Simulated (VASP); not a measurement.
**InRh under changes of volume**

One of the cells (16.527 Å³/atom); the others are scaled copies at fixed shape and fractional positions:

```
CELL_PARAMETERS angstrom
3.20928 0.00000 0.00000
0.00000 3.20928 0.00000
0.00000 0.00000 3.20928
ATOMIC_POSITIONS crystal
In 0.50000 0.50000 0.50000
Rh 0.00000 0.00000 0.00000
```

- Program: VASP 6.6.1
- Functional: r2SCAN
- Potentials or basis: VASP PAW PBE potentials, release 64 (In_d, Rh_pv)
- Cutoff: 520 eV
- k mesh: 8 × 8 × 8
- Occupations: fermi-dirac, width 0.05 eV
- Spin: no spin polarisation

```csv
volume (Å³/atom),energy over the lowest point (meV/atom),pressure (GPa)
15.866,15.60,7.7
16.196,3.82,3.6
16.527,0.00,0.0
16.858,3.26,-3.2
17.188,?,?
```

What does the run at 17.188 Å³/atom give?

Energy over the lowest point 12.78 meV/atom; pressure -6.1 GPa.

Worked out: A Birch-Murnaghan fit of order 2 (a polynomial in V^(-2/3)) to the other rows has its minimum at 16.53 Å³/atom with B0 = V·E''(V) = 173 GPa. It gives 13.01 meV/atom at 17.188 Å³/atom, against the run's 12.78, and -dE/dV = -6.2 GPa, against -6.1.

Energies are extrapolated to zero smearing.

Caveats: the PAW data sets were made with another functional, which shifts forces and pressure a little.

Timing: 5 timed runs behind this (r2SCAN equation of state; inputs of 2 atoms) took 24 to 29 s of wall time each (median 25 s), on one MPI rank of Intel Xeon 6975P-C (Granite Rapids). Launch command: `mpirun -np 1 vasp_std > vasp.out`. The hosts were shared with other jobs, which can slow a run.
